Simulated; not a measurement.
ZnIn₂Te₄ (I-4) from a database of computed structures at its r2SCAN geometry, run at 4 levels of theory. (Simulation; spin polarisation is off.)

The LDA input:
```yaml
crystal:
  lattice:
    - [-3.1009784469, 3.1009784469, 6.2456598196]
    - [3.1009784469, -3.1009784469, 6.2456598196]
    - [3.1009784469, 3.1009784469, -6.2456598196]
  atoms:
    - { symbol: Zn, position: [0.0, 0.0, 0.0] }
    - { symbol: In, position: [0.5, 0.5, 0.0] }
    - { symbol: In, position: [0.25, 0.75, 0.5] }
    - { symbol: Te, position: [0.3930288703, 0.9143512141, 0.0455113575] }
    - { symbol: Te, position: [0.0856487859, 0.1311601434, 0.4786776562] }
    - { symbol: Te, position: [0.6524824872, 0.6069711297, 0.5213223438] }
    - { symbol: Te, position: [0.8688398566, 0.3475175128, 0.9544886425] }
kpoints:
  mp_grid: { grid: [6, 6, 6] }
  band_path:
    path:
      - [0.0, 0.0, 0.0]
      - [0.0, 0.0, 0.5]
      - [0.25, 0.25, 0.25]
      - [0.0, 0.5, 0.0]
      - [0.5, 0.5, -0.5]
      - [0.3116283943, 0.6883716057, -0.3116283943]
      - [-0.3116283943, 0.3116283943, 0.3116283943]
      - [-0.1232567885, 0.1232567885, 0.5]
      - [0.5, 0.5, -0.1232567885]
    npoints: 1
hamiltonian:
  xc: lda
scf:
  occupations: { method: fixed }
  n_extra_bands: 5
output:
  forces: true
  stress: true
  eigenvalues: true
```

Main results, then, where recorded, the levels near the gap in eV from the Fermi energy (columns number the bands from 0), one row a point of the path (Γ, X, P, N, M, S, S₀, R, G):
```
Crystal: 7 atoms, lattice volume = 240.235 Å³
Symmetry: 4 space group operations
Space group: I-4 (ITA 82)
```
```
Basis set: ecut = 420 eV, 4733 PW (Γ)
k-points: 36 of 216 (time reversal used)
SCF converged after 8 iterations
Free energy (F): -41471.447497 eV
Fermi energy:    6.268157 eV
--- Forces (eV/Å), atoms counted from 1 ---
  atom   1  Zn      0.00000      0.00000      0.00000
  atom   2  In      0.00000      0.00000      0.00000
  atom   3  In      0.00000      0.00000      0.00000
  atom   4  Te      0.01003    -0.04020    -0.04206
  atom   5  Te    -0.04020    -0.01003      0.04206
  atom   6  Te      0.04020      0.01003      0.04206
  atom   7  Te    -0.01003      0.04020    -0.04206
--- Stress (GPa, compression-positive) ---
       -2.323388       0.000000       0.000000
        0.000000      -2.323388       0.000000
        0.000000       0.000000      -2.272145
  P = ⅓ Tr σ = -2.3063 GPa (-23.063 kbar)
```
```tsv
band_47	band_48	band_49	band_50	band_51	band_52	band_53
-1.918	-0.073	0.000	0.000	0.751	1.512	2.095
-1.008	-0.648	-0.553	-0.518	1.043	1.267	2.631
-1.061	-1.000	-0.558	-0.558	1.503	1.535	2.339
-1.548	-1.364	-1.026	-0.632	2.255	2.477	3.074
-1.444	-1.444	-0.857	-0.857	1.269	1.285	2.103
-1.606	-1.332	-0.831	-0.620	1.752	2.387	2.662
-1.606	-1.332	-0.831	-0.620	1.752	2.387	2.662
-1.104	-0.911	-0.622	-0.575	1.292	1.557	3.008
-1.104	-0.911	-0.622	-0.575	1.292	1.557	3.008
```

With LDA the gap is 0.75 eV and direct, at Γ.

**Question.** Another run on the same cell gave
```
Basis set: ecut = 420 eV, 4733 PW (Γ)
k-points: 14 of 64 (time reversal used)
hybrid outer 1: dexx = +3.449e-2 eV, tail = 2.63e-4 eV
hybrid outer 2: dexx = +2.756e-6 eV, tail = 4.86e-8 eV, Δε = 1.92e-3 eV, ΔF = 9.49e-4 eV/Å
hybrid SCF converged: 2 outer / 12 inner (+4 warm-up)
Free energy (F): -42463.241656 eV
Fermi energy:    6.116688 eV
--- Forces (eV/Å), atoms counted from 1 ---
  atom   1  Zn      0.00000      0.00000      0.00000
  atom   2  In      0.00000      0.00000      0.00000
  atom   3  In      0.00000      0.00000      0.00000
  atom   4  Te    -0.10187      0.03528      0.03648
  atom   5  Te      0.03528      0.10187    -0.03648
  atom   6  Te    -0.03528    -0.10187    -0.03648
  atom   7  Te      0.10187    -0.03528      0.03648
--- Stress (GPa, compression-positive) ---
       -0.061469       0.000000       0.000000
        0.000000      -0.061469       0.000000
        0.000000       0.000000       0.006636
  P = ⅓ Tr σ = -0.0388 GPa (-0.388 kbar)
```
```tsv
band_47	band_48	band_49	band_50	band_51	band_52	band_53
-2.057	-0.073	0.000	0.000	1.689	2.315	2.845
-1.075	-0.710	-0.578	-0.516	1.884	2.116	3.581
-1.128	-1.069	-0.581	-0.572	2.326	2.360	3.291
-1.632	-1.446	-1.083	-0.681	3.134	3.383	3.943
-1.530	-1.530	-0.921	-0.921	2.048	2.072	2.854
-1.706	-1.440	-0.869	-0.670	2.576	3.302	3.497
-1.706	-1.440	-0.869	-0.670	2.576	3.302	3.497
-1.172	-0.930	-0.668	-0.617	2.142	2.406	3.993
-1.172	-0.930	-0.668	-0.617	2.142	2.406	3.993
```
Which level of theory gave it?

**Answer.** It is HSE06, judged by the exchange loop and the size of the gap (a near hybrid could fit too), on 4×4×4; the blocks that differ from the first input, but for the band path:
```yaml
kpoints:
  mp_grid: { grid: [4, 4, 4] }
hamiltonian:
  xc: hse06
```
With HSE06 the gap is 1.69 eV and direct, at Γ. The mean stress, 0.0 GPa, is small, and the program warns that its thresholds are loose for a hybrid's stress.

**Question.** Another run on the same cell gave
```
Basis set: ecut = 420 eV, 4733 PW (Γ)
k-points: 14 of 64 (time reversal used)
hybrid outer 1: dexx = +5.276e-2 eV, tail = 3.18e-4 eV
hybrid outer 2: dexx = +7.691e-6 eV, tail = 9.66e-8 eV, Δε = 2.36e-3 eV, ΔF = 3.24e-3 eV/Å
hybrid outer 3: dexx = +2.365e-9 eV, tail = 2.28e-9 eV, Δε = 9.03e-5 eV, ΔF = 6.39e-5 eV/Å
hybrid SCF converged: 3 outer / 15 inner (+4 warm-up)
Free energy (F): -42458.513152 eV
Fermi energy:    5.795709 eV
--- Forces (eV/Å), atoms counted from 1 ---
  atom   1  Zn      0.00000      0.00000      0.00000
  atom   2  In      0.00000      0.00000      0.00000
  atom   3  In      0.00000      0.00000      0.00000
  atom   4  Te    -0.11582      0.02830      0.03066
  atom   5  Te      0.02830      0.11582    -0.03066
  atom   6  Te    -0.02830    -0.11582    -0.03066
  atom   7  Te      0.11582    -0.02830      0.03066
--- Stress (GPa, compression-positive) ---
       -0.193743       0.000000       0.000000
        0.000000      -0.193743       0.000000
        0.000000       0.000000      -0.126839
  P = ⅓ Tr σ = -0.1714 GPa (-1.714 kbar)
```
```tsv
band_47	band_48	band_49	band_50	band_51	band_52	band_53
-2.109	-0.076	0.000	0.000	2.284	2.962	3.477
-1.094	-0.733	-0.600	-0.540	2.502	2.745	4.234
-1.158	-1.090	-0.605	-0.594	2.963	2.996	3.932
-1.679	-1.495	-1.114	-0.712	3.802	4.054	4.599
-1.565	-1.565	-0.959	-0.959	2.688	2.711	3.486
-1.747	-1.488	-0.896	-0.698	3.220	3.974	4.147
-1.747	-1.488	-0.896	-0.698	3.220	3.974	4.147
-1.190	-0.960	-0.690	-0.640	2.761	3.039	4.662
-1.190	-0.960	-0.690	-0.640	2.761	3.039	4.662
```
Which level of theory gave it?

**Answer.** It is PBE0, judged by the exchange loop and the size of the gap (a near hybrid could fit too), on 4×4×4; the blocks that differ from the first input, but for the band path:
```yaml
kpoints:
  mp_grid: { grid: [4, 4, 4] }
hamiltonian:
  xc: pbe0
```
PBE0 gives a direct gap of 2.28 eV at Γ. The mean stress, -0.2 GPa, is small, and the program warns that its thresholds are loose for a hybrid's stress.

**Question.** Another run on the same cell gave
```
Basis set: ecut = 420 eV, 4733 PW (Γ)
k-points: 14 of 64 (time reversal used)
hybrid outer 1: dexx = +2.710e0 eV, tail = 5.74e-2 eV
hybrid outer 2: dexx = +3.902e-3 eV, tail = 2.06e-4 eV, Δε = 4.83e-2 eV, ΔF = 1.44e-1 eV/Å
hybrid outer 3: dexx = +2.948e-5 eV, tail = 1.32e-6 eV, Δε = 2.07e-3 eV, ΔF = 1.43e-3 eV/Å
hybrid outer 4: dexx = +2.458e-7 eV, tail = 1.44e-8 eV, Δε = 1.57e-4 eV, ΔF = 1.48e-4 eV/Å
hybrid SCF converged: 4 outer / 23 inner (+5 warm-up)
Free energy (F): -42036.821789 eV
Fermi energy:    4.542404 eV
--- Forces (eV/Å), atoms counted from 1 ---
  atom   1  Zn      0.00000      0.00000      0.00000
  atom   2  In      0.00000      0.00000      0.00000
  atom   3  In      0.00000      0.00000      0.00000
  atom   4  Te    -0.52036      0.07282      0.07234
  atom   5  Te      0.07282      0.52036    -0.07234
  atom   6  Te    -0.07282    -0.52036    -0.07234
  atom   7  Te      0.52036    -0.07282      0.07234
--- Stress (GPa, compression-positive) ---
        2.794387       0.000000       0.000000
        0.000000       2.794387       0.000000
        0.000000       0.000000       3.007898
  P = ⅓ Tr σ = 2.8656 GPa (28.656 kbar)
```
```tsv
band_47	band_48	band_49	band_50	band_51	band_52	band_53
-2.584	-0.089	0.000	0.000	7.180	7.545	7.777
-1.288	-0.932	-0.724	-0.636	7.236	7.459	9.185
-1.400	-1.288	-0.738	-0.688	7.693	7.707	8.906
-1.975	-1.809	-1.301	-0.896	8.693	8.936	9.277
-1.844	-1.844	-1.193	-1.193	7.215	7.261	7.789
-2.064	-1.860	-1.054	-0.870	7.861	8.719	8.959
-2.064	-1.860	-1.054	-0.870	7.861	8.719	8.959
-1.399	-1.111	-0.878	-0.784	7.517	7.779	9.719
-1.399	-1.111	-0.878	-0.784	7.517	7.779	9.719
```
Which level of theory gave it?

**Answer.** It is Hartree-Fock, judged by the exchange loop and the size of the gap (a near hybrid could fit too), on 4×4×4; the blocks that differ from the first input, but for the band path:
```yaml
kpoints:
  mp_grid: { grid: [4, 4, 4] }
hamiltonian:
  xc: hf
```
With Hartree-Fock the gap is 7.18 eV and direct, at Γ. The lowest empty level at M lies only 35 meV higher, so the place of the conduction bottom isn't settled. The mean pressure at these positions is +2.9 GPa, compression counted positive. (The program warns that its thresholds are loose for a hybrid's stress.)

The hybrids run on coarser meshes, which limits their stresses and small splittings of levels.

Totals of different functionals can't be compared.

Spin-orbit coupling is left out, which matters wherever the heavy atoms make up the band edges.

Cost: 7 timed runs behind this (inputs of 7 atoms) took 21 s to 2.9 min of wall time each (median 2.3 min), on 2 threads of AMD EPYC 7R13 (Zen 3), plus one NVIDIA H100 GPU for 3 of the runs. Of these: LDA single point, 21 s on 2 threads; PBE band structure, 38 s on 2 threads; PBE relaxation, 93 s on 2 threads; PBE0 single point, 2.3 min on one NVIDIA H100 GPU, with 2 threads; HSE06 single point, 2.4 min on one NVIDIA H100 GPU, with 2 threads; r2SCAN relaxation, 2.7 min on 2 threads. This isn't a like-for-like benchmark. The hosts were shared with other jobs. The program was a development build.
